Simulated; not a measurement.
**CdSe (F-43m): charge-density difference against the sublattices from a Python script**

A script is to give a charge-density difference against the sublattices; the system is CdSe (F-43m).

Program: the Python package of the program. Level of theory: DFT LDA, plane waves, PAW. These are calculated values, not measurements.

## Step 1: The structure

It takes space group F-43m (No. 216, cubic). The conventional cell has a = 6.141 Å, b = 6.141 Å, c = 6.141 Å, α = 90.00°, β = 90.00°, γ = 90.00°. Cd (site symmetry -43m) has 4 Se at 2.66 Å as nearest neighbours. Around Se (site symmetry -43m) lie 4 Cd at 2.66 Å.

No structure file is read: the coordinates are typed or built in the script.

## Step 2: The code

Contents of drho.py:

```python
"""Density difference of CdSe against its sublattices."""

import dft as az
import numpy as np

FUNCTIONAL = "lda"
SMEARING = "cold"
SIGMA = 0.05
CUTOFF = 460
KMESH = (6, 6, 6)

vectors0 = np.array([
    [0.0, 3.0702712, 3.0702712],
    [3.0702712, 0.0, 3.0702712],
    [3.0702712, 3.0702712, 0.0],
])
sites = [
    ("Cd", (0.0, 0.0, 0.0)),
    ("Se", (0.75, 0.75, 0.75)),
]


def crystal_on(cell):
    crystal = az.Crystal(lattice=az.Lattice.of(cell))
    for symbol, position in sites:
        crystal = crystal.atom(symbol, position)
    return crystal


def main() -> None:
    # one cutoff and one grid for all runs, so that the fields can be subtracted
    def solve(crystal):
        return (
            crystal.calculation()
            .functional(FUNCTIONAL)
            .occupations(SMEARING, width=SIGMA)
            .basis(CUTOFF, grid_basis="typed")
            .kpoints(*KMESH)
            .density()
            .run(threads=1)
        )


    whole = solve(crystal_on(vectors0))
    difference = whole.density().channels[0].density_e_per_ang3.copy()
    binding = whole.report["free_energy_ev"]
    for element in ["Cd", "Se"]:
        part = az.Crystal(lattice=az.Lattice.of(vectors0))
        for symbol, position in sites:
            if symbol == element:
                part = part.atom(symbol, position)
        alone = solve(part)
        difference -= alone.density().channels[0].density_e_per_ang3
        binding -= alone.report["free_energy_ev"]
        print(f"{element} sublattice: {alone.report['n_electrons']:g} electrons, {alone.report['n_iterations']} iterations")

    voxel = abs(np.linalg.det(vectors0)) / difference.size
    print(f"energy of the crystal less its unpolarised sublattices: {binding / len(sites):.4f} eV/atom")
    print(f"net charge of the difference {difference.sum() * voxel:.5f} e, charge rearranged {0.5 * np.abs(difference).sum() * voxel:.3f} e")
    print(f"extremes {difference.min():.4f} and {difference.max():.4f} e/A^3")
    for (symbol, position) in sites:
        index = tuple(int(round(p * n)) % n for p, n in zip(position, difference.shape))
        print(f"  change of the pseudo-density at the grid point nearest {symbol}: {difference[index]:+.4f} e/A^3")


if __name__ == "__main__":
    main()
```

## Step 3: The input behind the calls

The package turns the script's settings into the engine's input (first run):

```yaml
crystal:
  lattice:
    - [0.0, 3.0702712, 3.0702712]
    - [3.0702712, 0.0, 3.0702712]
    - [3.0702712, 3.0702712, 0.0]
  atoms:
    - { symbol: Cd, position: [0.0, 0.0, 0.0] }
    - { symbol: Se, position: [0.75, 0.75, 0.75] }
basis:
  ecutwfc: 460.0
  fft_grid_basis: typed
kpoints:
  mp_grid:
    grid: [6, 6, 6]
hamiltonian:
  xc: lda
scf:
  occupations:
    method: cold
    width: 0.05
output:
  write_density: true
```

## Step 4: Running it

Command:

```sh
$ python drho.py
```

Output:

```text
Cd sublattice: 20 electrons, 6 iterations
Se sublattice: 16 electrons, 5 iterations
energy of the crystal less its unpolarised sublattices: -2.5983 eV/atom
net charge of the difference 0.00000 e, charge rearranged 0.443 e
extremes -0.1214 and 0.0981 e/A^3
  change of the pseudo-density at the grid point nearest Cd: -0.1214 e/A^3
  change of the pseudo-density at the grid point nearest Se: -0.0491 e/A^3
```

Wall time 3.9 s (1 thread of Arm Neoverse V1, shared host); peak memory 0.38 GiB.

## Step 5: Inputs of later runs

The engine's inputs for the other runs:

Run 2, against run 1:

```diff
@@ -8 +7,0 @@
-    - { symbol: Se, position: [0.75, 0.75, 0.75] }
```

Run 3, against run 1:

```diff
@@ -7 +6,0 @@
-    - { symbol: Cd, position: [0.0, 0.0, 0.0] }
```

## Step 6: The runs side by side

The 3 runs, in the order started:

```
run          system  space group  energy (eV/atom)  volume (Å³/atom)  SCF cycles  CPU time (s)
  1  CdSe (2 atoms)        F-43m        -6751.0966             28.94           8           1.9
  2     Cd (1 atom)        Fm-3m        -8116.7365             57.88           6           0.6
  3     Se (1 atom)        Fm-3m        -5380.2601             57.88           5           0.6
```

Energies are free energies F = E - TS of the smeared occupations. Totals carry meaning only in balanced differences at one level of theory.

## Step 7: What came out

```
                    quantity            value
crystal less its sublattices  -2.5983 eV/atom
               runs compared                3
```

In words: All 3 runs converged, in 5 to 8 cycles. Grid values close to the nuclei reflect the PAW or pseudopotential construction, not the all-electron fields. This cell is a computed structure, which may not be the phase found in nature. Charge moved counts every rearrangement, bonding and polarisation too, and is no transfer between atoms; the bare sublattices are artificial references.
